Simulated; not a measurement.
A relaxed cell of TePd is given with its symmetry left out. It was relaxed at this level from a cell as deposited in COD.

Level of theory: DFT PBE, scalar-relativistic, plane waves, PAW. Cutoff 420 eV, Γ-centred mesh, Gaussian smearing, no spin polarisation.

```
Te Pd
1.0
     4.21571    0.00000    0.00000
    -2.10786    3.65091    0.00000
     0.00000    0.00000    5.73744
Te Pd
2 2
Direct
  0.33333 0.66667 0.25000
  0.66667 0.33333 0.75000
  0.00000 0.00000 0.00000
  0.00000 0.00000 0.50000
```

The zero of energy is the elements' standard structures at the same level; no fitted shifts are applied.

Task: Find its symmetry and describe it.

Result: P6_3/mmc (No. 194), the nickel arsenide type. Conventional cell: a = 4.216 Å, c = 5.737 Å. Te has 6 Pd at 2.83 Å; Pd is surrounded by 6 Te at 2.83 Å and 2 Pd at 2.87 Å.

Task: What is its formation energy per atom?

Result: −0.35 eV/atom. A negative formation energy is needed for stability but isn't enough: competing phases decide.

Task: Is it a metal?

Result: Yes, bands cross the Fermi level on the 12×12×8 mesh.

The last run used a 12×12×8 mesh (in the run's order of axes) for its 4-atom cell and Gaussian smearing of 0.10 eV. Spin–orbit coupling, which can matter for Te, is left out. The reference form of Te is held partly by dispersion forces, which this level lacks. A later test with randomly moved atoms came back to the same energy, though modes that don't fit the test's cell weren't probed.

Wall time of the runs with 4 atoms in the input, where recorded: PBE single point (2 runs), 3.8 to 14 s each; PBE cell relaxation (2 runs), 22 to 36 s each. They ran on one thread of Arm Neoverse V1. Launch command: `dft run input.yaml --threads 1 --pin off --max-ram 2560MiB --backend cpu --events-out ev --progress --plain --runs-dir out`. The times give a sense of scale, and aren't a controlled comparison. The hosts were shared, so the times are rough. The program was a development build.
